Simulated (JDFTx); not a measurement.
The system is NaMgF3.

```
CELL_PARAMETERS angstrom
3.95084 0.00000 0.00000
0.00000 3.95084 0.00000
0.00000 0.00000 3.95084
ATOMIC_POSITIONS crystal
Mg 0.50000 0.50000 0.50000
Na 0.00000 0.00000 0.00000
F 0.00000 0.50000 0.50000
F 0.50000 0.00000 0.50000
F 0.50000 0.50000 0.00000
```

The cell comes from a database or a generator and needn't be the stable form of this composition.

| Quantity | Value |
| --- | --- |
| Program | JDFTx 1.7.0 (patched build) |
| Task | relaxation of cell and atoms |
| Functional | LDA |
| Potentials or basis | PseudoDojo-SR-LDA-0.4.1-standard with smoothed tails |
| Cutoff | 1197 eV |
| Density cutoff | 9578 eV |
| k mesh | 7 × 7 × 7 |
| Occupations | fermi-dirac, width 0.05 eV |
| Spin | no spin polarisation |

At the start: pressure -6.5 GPa; volume 12.33 Å³/atom.

Problem. How do energy, volume and symmetry change on relaxing?

Solution. Over 6 steps the energy falls by 24.3 meV/atom and the volume is 11.23 Å³/atom (-8.9 %); space group Pm-3m (No. 221, to 0.05 Å).

Step by step:
```
step  energy change (eV)  largest force (eV/Å)  pressure (GPa)  volume (Å³)
   1              0.0000                0.0000           -6.51        61.67
   2             -0.0346                0.0000           -5.65        60.76
   3             -0.1203                0.0000            0.81        55.64
   4             -0.1216                0.0000           -0.04        56.19
   5             -0.1216                0.0000            0.00        56.17
   6             -0.1216                0.0000            0.01        56.16
```

Final structure:
```
Mg Na F
1.0
     3.82958    0.00000    0.00000
     0.00000    3.82958    0.00000
     0.00000    0.00000    3.82958
Mg Na F
1 1 3
Direct
  0.50000 0.50000 0.50000
  0.00000 0.00000 0.00000
  0.00000 0.50000 0.50000
  0.50000 0.00000 0.50000
  0.50000 0.50000 0.00000
```

Caveat: the plane waves are those of the starting cell, so after so large a change of volume the result is rough.

The LDA cell relaxation behind this (5 atoms in its input) needed 5 min of wall time on 2 threads of Arm Neoverse V1. Launch command: `jdftx -c 2 -i NaMgF3.in -o NaMgF3.out`. The host was shared with other jobs, which can slow a run.
